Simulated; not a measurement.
All numbers below come from DFT PBE, scalar-relativistic, plane waves, PAW.

Settings: cutoff 420 eV, Γ-centred mesh 14×14×14 on the computed 3-atom cell, Gaussian smearing of 0.10 eV; no spin polarisation.

```yaml
crystal:
  lattice:
    - [-1.81202, 1.80734, 4.61324]
    - [1.81202, -1.80734, 4.61324]
    - [1.81202, 1.80734, -4.61324]
  atoms:
    - { symbol: Sc, position: [0.04813, 0.00000, 0.04813] }
    - { symbol: Au, position: [0.65149, 0.67555, 0.97593] }
    - { symbol: Au, position: [0.30038, 0.32445, 0.97593] }
```

**Question.** Is this geometry at equilibrium? Which atom feels the largest force?

**Answer.** It isn't. Atom 3 (Au) feels (0.00, 0.39, 0.74) eV/Å, 0.837 eV/Å in size, and symmetry-related atoms feel the same size.

**Question.** Give all forces and the stress.

**Answer.**
```
atom Fx Fy Fz
 Sc1  0.000  -0.771   0.000
 Au2  0.000   0.386  -0.743
 Au3  0.000   0.386   0.743
```
Stress (GPa, compression positive):
```
-4.10  0.00  0.00
 0.00 -4.35  0.00
 0.00  0.00 -8.37
```

Spin–orbit coupling is left out, which can shift energies with elements as heavy as these.

The PBE single point behind this (3 atoms in its input) needed 75 s of wall time on one thread (processor not recorded). Launch command: `dft run input.yaml --threads 1 --pin off --max-ram 1331MiB --backend cpu --events-out ev --progress --plain --runs-dir out`. The program was a development build.
